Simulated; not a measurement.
Ni: a scan of SCF settings

The cell (1 atom) is Ni as a measured crystal structure (space group Fm-3m). The computed pressure is over 10 GPa in size, so the cell is far from the computed equilibrium volume. Source: COD entry 9013029, which need not be the ambient phase.

```xyz
1
Lattice="0.0000 1.7855 1.7855 1.7855 0.0000 1.7855 1.7855 1.7855 0.0000" Properties=species:S:1:pos:R:3 pbc="T T T"
Ni    0.0000    0.0000    0.0000
```

Atoms are numbered from 1 in the order listed.

Computed with a development build ahead of 0.2.0, DFT, r2SCAN, PAW, plane waves, scalar-relativistic.

* Plane-wave cutoff: 500 eV
* k-point mesh: 12×12×12 (Γ-centred)
* Occupations: Fermi–Dirac smearing, 0.05 eV
* Spin: collinear, starting moments Ni1 2.00 μB

The total moment includes the space between the atomic spheres.

The starting density is a sum of atomic densities. β is the mixing step of the charge; the magnetisation has a step of its own, which the program sets unless it is named.

r2SCAN tends to overstate moments and magnetic energies in itinerant metals. With one magnetic atom in the cell its copies can only be parallel; orders in a larger cell may lie lower. Only one magnetic start was run, with no search, so the state need not be the lowest.

The run was started with:
```sh
dft run input.yaml --threads 2 --pin off --max-ram 5120MiB --backend cpu --events-out ev --progress --plain --runs-dir out
```

Machine: 2 threads of Intel(R) Xeon(R) 6975P-C (Granite Rapids), with other jobs on the host.

One run per row. The search for lower states is off throughout, and rows that name a mixer don't switch to direct minimisation unless they say so. “A, then B” is a new run with the settings A changed by B. Counts include iterations that the program adds to test a close or to solve more bands, and some failed runs stop two short of their limit.

```tsv
settings	iteration limit	outcome	wall time (s)	result against the default run
default SCF settings	default	converged in 13 iterations	2.6	reference
Broyden, β 0.1, history 2, no preconditioner	70	converged in 47 iterations	3.6	the same free energy
Gaussian smearing, width 0.3 eV	70	converged in 15 iterations	1.6	free energy shifted by -22.1 meV/atom, zero-width estimate shifted by +1.6 meV/atom, pressure -14.1 GPa against -14.4
Fermi–Dirac width 0.003 eV, no switch to direct minimisation	70	converged in 15 iterations	1.7	free energy shifted by +3.3 meV/atom, zero-width estimate shifted by -1.1 meV/atom, pressure -14.5 GPa against -14.4
iteration limit 5	5	not converged after 5 iterations	0.76	cut off early
Broyden, β 1.0, history 8, no preconditioner	70	converged in 13 iterations	1.4	the same free energy
linear mixing, β 0.7, Kerker	70	not converged after 70 iterations	9.2	cycles
linear mixing, β 0.7, Kerker, then mixing history raised to 8	70	converged in 18 iterations	1.9	the same free energy
linear mixing, β 0.7, Kerker, then a switch to direct minimisation allowed after 20 iterations, with a limit of 70	70	converged in 25 iterations	4.6	the same free energy
linear mixing, β 0.7, Kerker, then preconditioner removed	70	not converged after 70 iterations	11	cycles
linear mixing, β 0.7, Kerker, then β lowered to 0.175	70	converged in 62 iterations	3.7	the same free energy
Anderson, β 1.0, history 4, no preconditioner	70	converged in 31 iterations	2.8	the same free energy
k-point mesh 6x6x6	70	converged in 13 iterations	0.71	free energy shifted by -4.5 meV/atom, pressure -15.8 GPa against -14.4, moments Ni1 0.72 μB against Ni1 0.83
negative β	default	input refused	0.02	invalid value for `scf.mixing.beta`: must be finite and in (0, 1]; got -0.3
fixed occupations	70	input refused	0.08	inconsistent input (scf.occupations.method, magnetization): a σ = 0 step fill (method: fixed, or a smearing width below the step floor) with no hard lock on the total moment puts the same N_el/2 bands in each spin channel, [...]
fixed occupations, then Fermi–Dirac smearing of 0.1 eV	70	converged in 14 iterations	1.4	free energy shifted by -14.6 meV/atom, zero-width estimate shifted by +1.2 meV/atom, pressure -14.2 GPa against -14.4
```

With the default settings (Broyden mixing, preconditioner none) the run converges, spin-polarised, site moments Ni1 0.83 μB, total 0.75 μB per cell, no gap on the k-mesh. At the default threshold and band count the same state takes 13 iterations at best (“default SCF settings”) and 62 at worst (“linear mixing, β 0.7, Kerker, then β lowered to 0.175”). 5 of 16 runs gave no result.
